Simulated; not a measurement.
A run of the program is set up as follows.

input.yaml

```yaml
crystal:
  lattice:
    - [0.0, 2.647993, 2.647993]
    - [2.647993, 0.0, 2.647993]
    - [2.647993, 2.647993, 0.0]
  atoms:
    - { symbol: "Y", position: [0.0, 0.0, 0.0] }
    - { symbol: "N", position: [0.25, 0.25, 0.25] }
hamiltonian:
  xc: rpbe
  pseudopotentials: { kind: paw }
kpoints:
  mp_grid: { grid: [9, 9, 9] }
scf:
  occupations: { method: fermi_dirac, width: 0.05 }
output:
  forces: true
  stress: true
  eigenvalues: true
relax:
  f_tol: 0.01
  max_steps: 40
  cell: { stress_tol: 0.05 }
```

Potentials or basis: built-in PAW.

Command:

```console
$ dft run input.yaml --threads 2 --pin off --max-ram 5632MiB --backend cpu --events-out ev --progress --plain --runs-dir out
```

**Question.** Predict the band gap on the k mesh.

**Answer.** 2.17 eV, indirect (least direct gap 2.40 eV).

**Question.** Estimate the space group after relaxing (to 0.05 Å).

**Answer.** F-43m (No. 216).

**Question.** Estimate the relaxed volume.

**Answer.** 18.78 Å³/atom.

Final structure:
```
CELL_PARAMETERS angstrom
0.00000 2.65808 2.65808
2.65808 0.00000 2.65808
2.65808 2.65808 0.00000
ATOMIC_POSITIONS crystal
Y 0.00000 0.00000 0.00000
N 0.25000 0.25000 0.25000
```

Caveat: odd divisions of the mesh miss points on the zone boundary, where band edges often lie, so the gap on the mesh can be too wide; the plane-wave basis is chosen anew once the cell has moved, so the energies of steps on either side of that aren't comparable; the PAW data sets come from PBE, with cores solved anew for the run's functional, which leaves a small shift of forces and pressure. A k mesh can miss the band edges.

Run time: the RPBE cell relaxation behind this (2 atoms in its input) took 4.8 s of wall time on 2 threads of Arm Neoverse V1, with a peak memory of 0.31 GiB. The host was shared, so the time is rough. The program was a development build.
